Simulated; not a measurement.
The system is YbNi2.

```
Yb Ni
1.0
     0.00000    3.54950    3.54950
     3.54950    0.00000    3.54950
     3.54950    3.54950    0.00000
Yb Ni
2 4
Direct
  0.75000 0.75000 0.75000
  0.50000 0.50000 0.50000
  0.12500 0.62500 0.12500
  0.12500 0.12500 0.62500
  0.62500 0.12500 0.12500
  0.12500 0.12500 0.12500
```

Base run:

```yaml
Program: an electronic-structure code
Functional: LDA
Potentials_or_basis: built-in PAW
Cutoff: "420 eV (not typed: the program's choice for these potentials)"
k_mesh: 7 × 7 × 7
Occupations: fermi-dirac, width 0.05 eV
Spin: collinear spin, ferromagnetic start
Starting_moments: "[1.0, 1.0, 1.0, 1.0, 1.0, 1.0] μB"
```

Its results: band gap on the k mesh none (metal or under the smearing width); pressure -9.8 GPa; net moment 0.00 μB per cell.

Q: The run is repeated on the same cell with these changes: functional from LDA to r2SCAN; cutoff from 420 eV (not typed: the program's choice for these potentials) to 500 eV (not typed: the program's choice for these potentials). What comes out?

A: Band gap on the k mesh none (metal or under the smearing width); pressure -2.3 GPa; net moment 1.26 μB per cell; site moments Yb +0.21; Ni +0.26 μB.

Caveats: spin-orbit coupling is left out, which moves the levels of the heavy elements; without U or exact exchange the f levels are misplaced, which can close gaps and shift moments and volumes; the PAW data sets come from PBE, with cores solved anew for the run's functional, which leaves a small shift of forces and pressure; the starting moments weren't kept (some runs); the magnetic or orbital state may not be the lowest (some runs).

Wall times with 6 atoms in the input: LDA band structure, 75 s; r2SCAN band structure, 2.2 min. They ran on 2 threads of Arm Neoverse V2. Launch command: `dft run input.yaml --threads 2 --pin off --max-ram 5632MiB --backend cpu --events-out ev --progress --plain --runs-dir out`. Each time covers all that its run computed. The hosts were shared, and the program was a development build.
